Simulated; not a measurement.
**Al3GaN4: energy from the work of forces and stress**

```xyz
8
Lattice="5.0377 0.0000 0.0000 0.0000 3.1254 0.0000 -0.0034 0.0000 5.4112" Properties=species:S:1:pos:R:3 pbc="T T T"
Al    2.5188    1.5627    0.9052
Al    0.0010    1.5627    4.5181
Al    0.0034    0.0000    1.7943
Ga    2.5152    0.0000    3.6047
N     0.5526    0.0000    3.6054
N     0.6170    1.5627    0.9046
N     3.1503    1.5627    4.5523
N     3.1400    0.0000    1.7601
```

The calculation used an electronic-structure code, DFT PBE, scalar-relativistic, plane waves, PAW.

Plane waves to 420 eV, a k mesh through Γ of 6×8×4 on the computed 8-atom cell and Gaussian smearing (0.02 eV); no spin polarisation.

At the start the stress (GPa, compression positive, xx yy zz yz xz xy) is 5.02 5.02 5.00 0.00 -0.02 0.00 and the forces (eV/Å) are Al1 (0.00, 0.00, 0.01); Al2 (0.02, 0.00, 0.02); Al3 (0.02, 0.00, -0.02); Ga4 (-0.02, 0.00, -0.01); N5 (-0.01, 0.00, -0.01); N6 (0.01, 0.00, 0.00); N7 (-0.01, 0.00, -0.01); N8 (0.00, 0.00, 0.00). Each variant moves atoms by u and then strains the cell by ε, so an atom ends at (r + u)(1 + ε); shears are tensor components, each standing twice in ε. The starting volume is 85.20 Å³.

Variant 1: strain (xx yy zz yz xz xy, %) -2.73 -4.17 -4.29 0.06 0.43 -0.51, moves (Å) Al1 (0.018, -0.063, -0.128); Al2 (-0.024, 0.152, 0.138); Al3 (0.024, -0.103, -0.035); Ga4 (-0.050, -0.009, -0.040); N5 (0.160, 0.026, 0.064); N6 (-0.065, -0.032, 0.025); N7 (-0.151, 0.113, -0.094); N8 (0.087, -0.083, 0.069). There the stress is 40.40 41.23 48.08 -5.73 -4.27 -2.66 GPa and the forces (eV/Å) are Al1 (-0.35, -0.22, 3.78); Al2 (-0.92, -1.68, -4.36); Al3 (-0.07, 2.14, 3.61); Ga4 (2.31, 3.03, -1.35); N5 (-6.59, 1.35, -0.54); N6 (2.68, -1.77, 0.60); N7 (4.55, -3.27, 1.67); N8 (-1.62, 0.44, -3.42).

Variant 2: strain (xx yy zz yz xz xy, %) 0.96 -4.09 -5.99 0.00 -1.14 0.00, moves (Å) Al1 (-0.006, 0.000, 0.072); Al2 (0.071, 0.000, -0.006); Al3 (0.055, 0.000, -0.007); Ga4 (-0.060, 0.000, -0.006); N5 (0.035, 0.000, -0.003); N6 (-0.021, 0.000, 0.045); N7 (-0.039, 0.000, -0.030); N8 (-0.036, 0.000, -0.066). There the stress is 8.63 47.32 41.15 0.00 4.27 0.00 GPa and the forces (eV/Å) are Al1 (-0.80, 0.00, -2.35); Al2 (-2.39, 0.00, 0.01); Al3 (-2.49, 0.00, -0.15); Ga4 (1.05, 0.00, -0.21); N5 (-0.34, 0.00, 0.62); N6 (1.44, 0.00, -0.54); N7 (1.54, 0.00, 0.75); N8 (1.99, 0.00, 1.86).

Variant 3: strain (xx yy zz yz xz xy, %) -0.67 -3.36 -0.05 -1.11 1.57 -0.62, moves (Å) Al1 (0.091, -0.159, -0.166); Al2 (0.012, -0.094, 0.113); Al3 (0.017, 0.187, -0.024); Ga4 (-0.004, 0.059, -0.026); N5 (0.047, -0.047, -0.092); N6 (-0.140, 0.037, 0.033); N7 (-0.041, -0.023, 0.031); N8 (0.018, 0.040, 0.131). There the stress is 11.16 21.58 34.66 -3.13 -9.35 5.07 GPa and the forces (eV/Å) are Al1 (-2.27, 1.34, 7.36); Al2 (-0.13, 0.93, -3.24); Al3 (-1.37, -4.27, 3.07); Ga4 (-0.83, -1.59, 0.49); N5 (-1.03, -0.14, 2.16); N6 (3.22, 3.04, -2.25); N7 (2.28, 1.53, -3.66); N8 (0.13, -0.84, -3.94).

Variant 4: strain (xx yy zz yz xz xy, %) -5.34 -0.24 -4.14 -0.91 2.19 0.31, moves (Å) Al1 (0.011, -0.022, 0.020); Al2 (-0.026, 0.003, 0.008); Al3 (0.068, 0.021, 0.032); Ga4 (-0.052, -0.090, -0.039); N5 (0.039, -0.004, 0.010); N6 (-0.011, -0.005, -0.018); N7 (-0.002, 0.059, -0.028); N8 (-0.026, 0.039, 0.015). There the stress is 44.22 16.90 36.00 -2.39 -5.42 -3.36 GPa and the forces (eV/Å) are Al1 (0.54, 0.83, -0.30); Al2 (1.06, 0.11, -0.36); Al3 (-1.02, -0.15, -0.96); Ga4 (2.28, 1.55, 1.92); N5 (-2.60, -0.06, 0.55); N6 (-0.27, 0.12, 0.82); N7 (-0.89, -1.67, -0.13); N8 (0.89, -0.73, -1.55).

**Question.** Estimate each change of free energy from forces and stresses by the trapezoid rule along the path (r + tu)(1 + tε), t from 0 to 1, and compare with the computed change.

**Answer.** The derivative of the energy along the path is −F·u(1 + tε) for the atoms and −V σ(1 + tε)⁻¹ : ε for the cell, with F, σ and V taken at t (σ positive in compression; 1 eV/Å³ = 160.2 GPa). Averaging t = 0 and t = 1 gives, in meV per atom:
| variant | work on atoms | work on cell | sum | computed |
| --- | --- | --- | --- | --- |
| 1 | 273.9 | 170.0 | 443.9 | 404.1 |
| 2 | 53.5 | 156.3 | 209.8 | 199.7 |
| 3 | 278.7 | 43.5 | 322.2 | 305.7 |
| 4 | 45.9 | 148.0 | 193.9 | 182.6 |

The rule is exact for a quadratic energy surface and overshoots a term ct³ by c/2, so the difference between the last two columns measures the net anharmonic part along the path (terms of opposite sign can cancel, and the finite basis adds a little): 5 to 10 % here.

Timing: 5 timed runs behind this (PBE single point; inputs of 8 atoms) took 10 to 19 s of wall time each (median 14 s), on one thread of Intel Xeon Platinum 8488C (Sapphire Rapids). Launch command: `dft run input.yaml --threads 1 --pin off --max-ram 2560MiB --backend cpu --events-out ev --progress --plain --runs-dir out`. The hosts were shared, and the program was a development build.
